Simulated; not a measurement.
## NaH2N: field gradients at two levels of theory

Cell: a COD entry, its atoms then relaxed with PBE in this cell.

Space group Fddd:1 (No. 70); a = 8.0610, b = 8.9490, c = 10.4560 Å.

| site | Wyckoff | site symmetry | x | y | z |
| --- | --- | --- | --- | --- | --- |
| Na | 16g | ..2 | 0.5000 | 0.5000 | 0.8562 |
| H | 32h | 1 | 0.3190 | 0.4596 | 0.5679 |
| N | 16e | 2.. | 0.2379 | 0.5000 | 0.5000 |

One atom of each set is listed; the run and its k-mesh use a cell of 16 atoms with edges of 6.88, 6.60, 6.02 Å.

First run. The numbers come from a DFT calculation (PBE, plane waves and PAW, scalar-relativistic, 420 eV cutoff, Γ-centred 6×6×6 k-points, Fermi–Dirac smearing 0.02 eV).

```
site  V_zz (10²¹ V/m²)     η
  Na             -0.99  0.48
   H              3.68  0.11
   N             -7.15  0.83
```

Second run. The same atoms and settings, except that the gradients are read without the response of the frozen cores to their surroundings (frozen_core: stored), which the first run includes.

Q: What does the second run give?

A: 

```
site   V_zz     η  change of V_zz
  Na  -0.98  0.47           +0.01
   H   3.68  0.11            0.00
   N  -7.41  0.83           -0.26
```

The largest change of V_zz is on N, from -7.15 to -7.41. In per cent, |V_zz| changes by -1 on Na, 0 on H, +4 on N (all sites that start above 0.5).

The entry's hydrogen positions were far off; the other atoms hardly move on relaxation.

Cost: of two timed runs behind this (inputs of 16 atoms), the shorter took 22 s of wall time and the longer 64 s, on one thread of Arm Neoverse V2. Launch command: `dft run input.yaml --threads 1 --pin off --max-ram 2560MiB --backend cpu --events-out ev --progress --plain --runs-dir out`. The hosts were shared, so the times are rough. The program was a development build.
